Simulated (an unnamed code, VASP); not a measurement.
AlH3: VASP beside the unnamed code

Contents of INCAR:

```
SYSTEM = AlH3
PREC = Accurate
ENCUT = 520
EDIFF = 1E-7
ISMEAR = 0
SIGMA = 0.1
LREAL = .FALSE.
LASPH = .TRUE.
NELM = 100
ALGO = Normal
ISIF = 2
LWAVE = .FALSE.
LCHARG = .TRUE.
GGA = PE
LELF = .TRUE.
LVHAR = .TRUE.
NBANDS = 16
```

The input KPOINTS:

```
Automatic mesh
0
G
  6 6 6
  0 0 0
```

Contents of POSCAR:

```
AlH3
1.0
    2.2037023654      1.2723081539      3.9035311381
   -2.2037023654      1.2723081539      3.9035311381
    0.0000000000     -2.5446163078      3.9035311381
Al H
2 6
Direct
    0.0000000000      0.0000000000      0.0000000000
    0.5000000000      0.5000000000      0.5000000000
    0.8826197700      0.2500000000      0.6173802300
    0.2500000000      0.6173802300      0.8826197700
    0.3826197700      0.1173802300      0.7500000000
    0.7500000000      0.3826197700      0.1173802300
    0.1173802300      0.7500000000      0.3826197700
    0.6173802300      0.8826197700      0.2500000000
```

Input for the unnamed code:

```yaml
crystal:
  lattice:
    - [2.2037023654, 1.2723081539, 3.9035311381]
    - [-2.2037023654, 1.2723081539, 3.9035311381]
    - [0.0, -2.5446163078, 3.9035311381]
  atoms:
    - { symbol: Al, position: [0.0, 0.0, 0.0] }
    - { symbol: Al, position: [0.5, 0.5, 0.5] }
    - { symbol: H, position: [0.88261977, 0.25, 0.61738023] }
    - { symbol: H, position: [0.25, 0.61738023, 0.88261977] }
    - { symbol: H, position: [0.38261977, 0.11738023, 0.75] }
    - { symbol: H, position: [0.75, 0.38261977, 0.11738023] }
    - { symbol: H, position: [0.11738023, 0.75, 0.38261977] }
    - { symbol: H, position: [0.61738023, 0.88261977, 0.25] }
basis:
  ecutwfc: 420
kpoints:
  mp_grid: { grid: [6, 6, 6] }
hamiltonian:
  xc: pbe
scf:
  occupations: { method: gaussian, width: 0.1 }
  lower_state_search: "off"
output:
  forces: true
  stress: true
  eigenvalues: true
```

Alike in both runs: task single point; functional PBE; k mesh 6 × 6 × 6; occupations gaussian, width 0.1 eV; no spin polarisation.

|  | VASP | unnamed code |
| --- | --- | --- |
| version | VASP 6.6.1 | unnamed code |
| potentials or method | VASP PAW PBE potentials, release 64 (Al, H) | scalar-relativistic, plane waves, PAW |
| plane-wave cutoff (eV) | 520 | 420 |
| valence electrons in the cell | 12 | 12 |

VASP gave:

| Quantity | Value |
| --- | --- |
| gap on the k mesh at the Fermi level (eV) | 2.49 |
| least direct gap on the mesh (eV) | 2.56 |
| pressure (GPa) | 2.3 |
| largest component of the traceless stress (GPa) | 0.05 |
| rms of the force components (eV/Å) | 0.030 |

Q: Estimate the unnamed code's values.

A: gap on the k mesh at the Fermi level (eV): 2.50; least direct gap on the mesh (eV): 2.58; pressure (GPa): 2.6; largest component of the traceless stress (GPa): 0.06; rms of the force components (eV/Å): 0.030.

Atom by atom the forces differ by 0.000 eV/Å (rms over components).

A k mesh can miss the band edges.

How long it took:

|  | VASP | unnamed code |
| --- | --- | --- |
| wall time | not given | 1.8 s |
| run on | 1 core | 1 thread |
| processor | Intel Xeon Platinum 8375C (Ice Lake) | Arm Neoverse V2 |
| launch command | `mpirun -np 1 vasp_std > vasp.out` | `dft run input.yaml --threads 1 --pin off --max-ram 2560MiB --backend cpu --events-out ev --progress --plain --runs-dir out` |

Each run was timed once on a host shared with other jobs, which can slow it. A time includes anything else that the run computed. The unnamed code was a development build.
